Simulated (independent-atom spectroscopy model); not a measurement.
Simulated primary fluorescence of a thick homogeneous sample (Sherman equation, xraylib cascade cross sections); no secondary enhancement or detector response. Only a fixed set of main lines is modelled (Kα, Kβ; from Sc Lℓ, Lη, Lα, Lβ1-4,6,15, Lγ1-3; from Gd Mα and Mβ, which are rough), and Siegbahn partners within 80 eV are merged at their weighted mean. Lines under 1 keV or 0.3 % are left out. Conditions: 20.216 keV photons, incidence 90°, take-off 30° from the surface.

Problem. Which composition gives this spectrum?

```
energy (keV)  relative intensity
       2.050                 2.0
       2.127                 1.1
       3.768                 2.2
       4.029                 1.5
       4.101                 1.2
       4.302                0.41
       8.266                 4.1
       9.362                11.1
       9.443               100.0
       9.975                 2.0
      10.840                 1.8
      10.854                 9.2
      11.071                91.3
      11.235                11.7
      11.248                30.2
      12.942                17.5
      13.273                 2.5
      13.361                 2.7
```

A. Te₄Pt₃
B. TePt
C. Te₂Pt
D. Te₃Pt₂

Solution. C. Assignments: 2.050 Pt Mα1,2, 2.127 Pt Mβ, 3.768 Te Lα1,2, 4.029 Te Lβ1, 4.101 Te Lβ3,4, 4.302 Te Lβ2,15, 8.266 Pt Lℓ, 9.362 Pt Lα2, 9.443 Pt Lα1, 9.975 Pt Lη, 10.840 Pt Lβ6, 10.854 Pt Lβ4, 11.071 Pt Lβ1, 11.235 Pt Lβ3, 11.248 Pt Lβ2,15, 12.942 Pt Lγ1, 13.273 Pt Lγ2, 13.361 Pt Lγ3. In a thick sample the intensity ratios also depend on absorption in the matrix, so the composition follows only by matching a full calculation.
